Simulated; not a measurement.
Zone-centre modes in SrHfO3

All numbers below come from DFT PBE, scalar-relativistic, plane waves, PAW. Settings: plane waves to 420 eV, k-mesh 6×6×6 (Γ-centred), Gaussian smearing 0.05 eV. Spin–orbit coupling is left out, which can shift energies with elements as heavy as these. No spin polarisation.

The undisturbed cell (relaxed at this level; it needn't be the usual structure):

```
Sr Hf O
1.0
    -2.89417    2.89417    4.17495
     2.89417   -2.89417    4.17495
     2.89417    2.89417   -4.17495
Sr Hf O
2 2 6
Direct
  0.25000 0.75000 0.50000
  0.75000 0.25000 0.50000
  0.50000 0.50000 0.00000
  0.00000 0.00000 0.00000
  0.69525 0.19525 0.89051
  0.19525 0.30475 0.50000
  0.80475 0.69525 0.50000
  0.30475 0.80475 0.10949
  0.75000 0.75000 0.00000
  0.25000 0.25000 0.00000
```

Harmonic modes by finite displacements of 0.02 Å, without the LO–TO term.

(1) At this geometry, is the structure stable against these modes?

(2) List the wavenumbers in cm⁻¹.

Answers

(1) No: 2 modes are unstable, the strongest at 81i cm⁻¹.

(2) 81i, 81i, 0, 0, 0, 93, 93, 122, 122, 129, 134, 173, 173, 203, 203, 209, 221, 243, 245, 247, 247, 379, 379, 402, 507, 507, 537, 563, 572, 794.

Cost: 1 run of about 9.2 core-minutes, on Arm Neoverse V1 (shared hosts).